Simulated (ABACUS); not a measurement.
Runs of ABACUS 3.10.1 on Mo. The structure is cubic, space group Im-3m (No. 229). The conventional cell has a = 3.168 Å, b = 3.168 Å, c = 3.168 Å, α = 90.00°, β = 90.00°, γ = 90.00°. Mo (site symmetry m-3m) is surrounded by 8 Mo at 2.74 Å. 

| task | level | potentials or basis | cell | k mesh | cutoff (eV) | max steps of the relaxation | force threshold | optimiser | stress threshold | symmetry key | gap on the mesh (eV) | pressure (GPa) | relaxed volume (Å³/atom) |
| --- | --- | --- | --- | --- | --- | --- | --- | --- | --- | --- | --- | --- | --- |
| relaxation of cell and atoms | LDA | PseudoDojo NC SR 0.4.1 LDA standard, plane waves | relaxed | 10 × 10 × 10 | 1102 | 60 | 0.01 eV/Å | cg | 1 kbar | 1 | none | -0.1 | 15.08 |
| relaxation of cell and atoms | HCTH407 | unnamed-code NC PBE, plane waves | relaxed | 10 × 10 × 10 | 1102 | 60 | 0.01 eV/Å | cg | 0.2 kbar | 1 | none | 0.0 | (a) |
| single point | HCTH407 | unnamed-code NC PBE, plane waves | as given | 10 × 10 × 10 | 1102 | - | - | - | - | 1 | none | -9.8 | - |
| single point | LDA | PseudoDojo NC SR 0.4.1 LDA standard, plane waves | as given | 10 × 10 × 10 | 1102 | - | - | - | - | 1 | none | -13.7 | - |
| single point | MS2 | SG15 ONCV 1.2 PBE, plane waves | as given | 8 × 8 × 8 | 1279 | - | - | - | - | 1 | none | 128.4 | - |

Alike in all rows: no spin polarisation; smearing fermi-dirac 0.05 eV.

Problem. Estimate the missing entries.

Solution. (a) 15.28.

Caveats: the potentials were made for another functional, which shifts forces and pressure (some runs); the pressure on the cell as given is tens of GPa (some runs).

A k mesh can miss the band edges, and the runs leave out spin-orbit coupling on Mo.

A gap of «none» marks a metal or a gap under the smearing width.

Runs at the PBE level aren't shown here.

Wall times: LDA band structure, 4.6 s; HCTH407 band structure, 5.8 s; MS2 band structure, 10 s; LDA cell relaxation, 12 s; HCTH407 cell relaxation, 14 s. They ran on 4 MPI ranks of Intel Xeon 6975P-C (Granite Rapids) or Intel Xeon Platinum 8488C (Sapphire Rapids). Launch command of the longest: `OMP_NUM_THREADS=1 mpirun -np 4 abacus > log`. Each time covers all that its run computed. The hosts were shared, so the times are rough.
